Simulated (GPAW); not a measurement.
The system is TiPd.

```
CELL_PARAMETERS angstrom
3.18000 0.00000 0.00000
0.00000 3.18000 0.00000
0.00000 0.00000 3.18000
ATOMIC_POSITIONS crystal
Pd 0.00000 0.00000 0.00000
Ti 0.50000 0.50000 0.50000
```

| Property | Result |
| --- | --- |
| Program | GPAW 26.7.0 |
| Task | relaxation of cell and atoms |
| Functional | PBEsol |
| Potentials or basis | PAW data sets generated in the run's folder for this functional |
| Cutoff | 600 eV |
| Basis | pw |
| k mesh | 8 × 8 × 8 |
| Occupations | fermi-dirac, width 0.05 eV |
| Spin | no spin polarisation |

At the start: pressure -6.8 GPa; volume 16.08 Å³/atom.

Question: Where does the relaxation end?

Answer: Over 4 steps the energy falls by 13.2 meV/atom and the volume is 15.39 Å³/atom (-4.3 %); space group Pm-3m (No. 221, to 0.05 Å).

The path:
```tsv
step	energy change (eV)	largest force (eV/Å)	pressure (GPa)	volume (Å³)
1	0.0000	0.0000	-6.81	32.16
2	-0.0154	0.0000	-4.69	31.69
3	-0.0261	0.0000	0.30	30.73
4	-0.0263	0.0000	-0.01	30.78
```

Final structure:
```
CELL_PARAMETERS angstrom
3.13394 0.00000 0.00000
0.00000 3.13394 0.00000
0.00000 0.00000 3.13394
ATOMIC_POSITIONS crystal
Pd 0.00000 0.00000 0.00000
Ti 0.50000 0.50000 0.50000
```

Caveat: the real-space grid changes only in steps as the cell moves.

The PBEsol cell relaxation behind this (2 atoms in its input) took 2.2 min on one thread of Arm Neoverse N1. The host was shared with other jobs.
